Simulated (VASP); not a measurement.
GaIr: single point with PBE

GaIr:

```
Ga Ir
1.0
     3.00400    0.00000    0.00000
     0.00000    3.00400    0.00000
     0.00000    0.00000    3.00400
Ga Ir
1 1
Cartesian
  0.0000 0.0000 0.0000
  1.5020 1.5020 1.5020
```

```json
{
  "Program": "VASP 6.6.1",
  "Task": "single point",
  "Functional": "PBE",
  "Potentials or basis": "VASP PAW PBE potentials, release 64 (Ga_d, Ir)",
  "Cutoff": "520 eV",
  "k mesh": "8 × 8 × 8",
  "Occupations": "methfessel-paxton, width 0.1 eV",
  "Spin": "no spin polarisation"
}
```

| Item | Value |
| --- | --- |
| Pressure | 14.1 GPa |
| Band gap on the k mesh | none (metal or under the smearing width) |

Levels at points of the mesh, in eV from the Fermi level:
```tsv
k point	band 8	band 9	band 10	band 11	band 12	band 13	band 14	band 15
(0.00, 0.00, 0.00)	-5.36	-1.58	-1.58	-1.58	3.77	3.77	3.77	9.41
(0.50, 0.00, 0.00)	-5.02	-3.80	-3.80	-1.54	0.18	8.65	11.00	11.00
(0.50, 0.50, 0.00)	-3.59	-3.59	-2.78	-2.78	-0.27	2.83	3.51	8.36
(0.50, 0.50, 0.50)	-6.90	-1.72	-0.17	-0.17	3.40	3.40	3.40	6.36
```

Run time: 18 s on 1 thread of Intel(R) Xeon(R) Platinum 8175M CPU @ 2.50GHz (Skylake/Cascade Lake) (shared host), peak memory 0.15 GiB.

Spin-orbit coupling is left out, which matters for the levels of Ir.
